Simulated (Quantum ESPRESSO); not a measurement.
NbTe2 under changes of volume

One of the cells (28.563 Å³/atom); the others are scaled copies at fixed shape and fractional positions:

```
Te Nb
1.0
     3.72046    0.00000    0.00000
    -1.86023    3.22202    0.00000
     0.00000    0.00000    7.14827
Te Nb
2 1
Direct
  0.33333 0.66667 0.25437
  0.66667 0.33333 0.74563
  0.00000 0.00000 0.00000
```

Measurements of this composition are mostly on another form, of space group No. 12.

```yaml
Program: Quantum ESPRESSO 7.5
Functional: r2SCAN
Potentials_or_basis: SG15 PBE 1.2
Cutoff: 952 eV
Density_cutoff: 3810 eV
k_mesh: 4 × 4 × 2
Occupations: fermi-dirac, width 0.05 eV
Spin: no spin polarisation
```

```tsv
volume (Å³/atom)	energy over the lowest point (meV/atom)	pressure (GPa)	largest force (eV/Å)
26.849	?	?	?
27.421	4.78	2.1	0.368
27.992	0.00	0.3	0.108
28.563	1.47	-1.3	0.133
29.134	8.44	-2.8	0.356
29.706	20.40	-4.1	0.561
30.277	36.80	-5.3	0.750
```

What does the run at 26.849 Å³/atom give?

Energy over the lowest point 16.35 meV/atom; pressure 4.2 GPa; largest force 0.651 eV/Å.

Worked out: A Birch-Murnaghan fit of order 3 (a polynomial in V^(-2/3)) to the other rows has its minimum at 28.14 Å³/atom with B0 = V·E''(V) = 83 GPa and B' = 4.5 at fixed shape and positions, which overstates the stiffness. It gives 16.50 meV/atom at 26.849 Å³/atom, against the run's 16.35, and -dE/dV = 4.3 GPa, against 4.2.

Energies are extrapolated to zero smearing.

Caveats: all runs use coarse meshes; the potentials were made for another functional, which shifts forces and pressure.

Run times: 7 timed runs behind this (r2SCAN single point; inputs of 3 atoms) needed 3 to 3.3 min of wall time each (median 3.1 min), on 2 MPI ranks of Arm Neoverse V1. Launch command: `OMP_NUM_THREADS=1 mpirun -n 2 pw.x -nk 2 -in pw.in > pw.out`. The hosts were shared with other jobs.
